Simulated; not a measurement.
# How much does the functional matter for the cell of Al2ZnTe4?

The starting cell is an entry of the Crystallography Open Database (1955):

```
CELL_PARAMETERS angstrom
-2.95800 2.95800 6.02500
2.95800 -2.95800 6.02500
2.95800 2.95800 -6.02500
ATOMIC_POSITIONS crystal
Al 0.50000 0.50000 0.00000
Al 0.75000 0.25000 0.50000
Zn 0.00000 0.00000 0.00000
Te 0.37500 0.37500 0.50000
Te 0.62500 0.12500 0.00000
Te 0.87500 0.87500 0.50000
Te 0.12500 0.62500 0.00000
```

Atoms and cell were relaxed at zero pressure with plane-wave PAW DFT (one set of PAW datasets, made under PBE, for all functionals; 420 eV, r2SCAN 500 eV; 6×6×6 Γ-centred mesh, fermi-dirac occupations of width 0.020 eV; no spin polarisation, no spin-orbit coupling, no dispersion correction), keeping the symmetry (I-4, No. 82).

Four functionals were used, LDA, PBEsol, PBE and r2SCAN. Their relaxed conventional cells, unnamed:

```json
{"run": "A", "a (Å)": "6.041", "c (Å)": "11.914", "volume (Å³/atom)": "31.05"}
{"run": "B", "a (Å)": "5.961", "c (Å)": "11.779", "volume (Å³/atom)": "29.89"}
{"run": "C", "a (Å)": "6.083", "c (Å)": "11.982", "volume (Å³/atom)": "31.67"}
{"run": "D", "a (Å)": "5.892", "c (Å)": "11.694", "volume (Å³/atom)": "29.00"}
```

Which run is LDA's and which PBE's?

D is LDA, which overbinds and gives the smallest cell, and C is PBE, as a rule the largest. Of the two between, B is PBEsol and A is r2SCAN, an order that varies from crystal to crystal. Formation energies in eV an atom: LDA -0.416, PBEsol -0.407, PBE -0.466, r2SCAN -0.578.

Caveats: each relaxation keeps the start's symmetry, so a distorted cell may lie lower; computed cells are at 0 K with fixed nuclei; no spin-orbit coupling, which moves formation energies of heavy elements; formation energies are at zero smearing against the elements' usual phases under the same functional, gases as free molecules, uncorrected.

Run times: 5 timed runs behind this (inputs of 7 atoms) needed 27 to 71 s of wall time each (median 34 s), on 2 threads of AMD EPYC 9R45 (Zen 5). Launch command: `dft run input.yaml --threads 2 --pin off --max-ram 5632MiB --backend cpu --events-out ev --progress --plain --runs-dir out`. The hosts were shared, and the program was a development build.
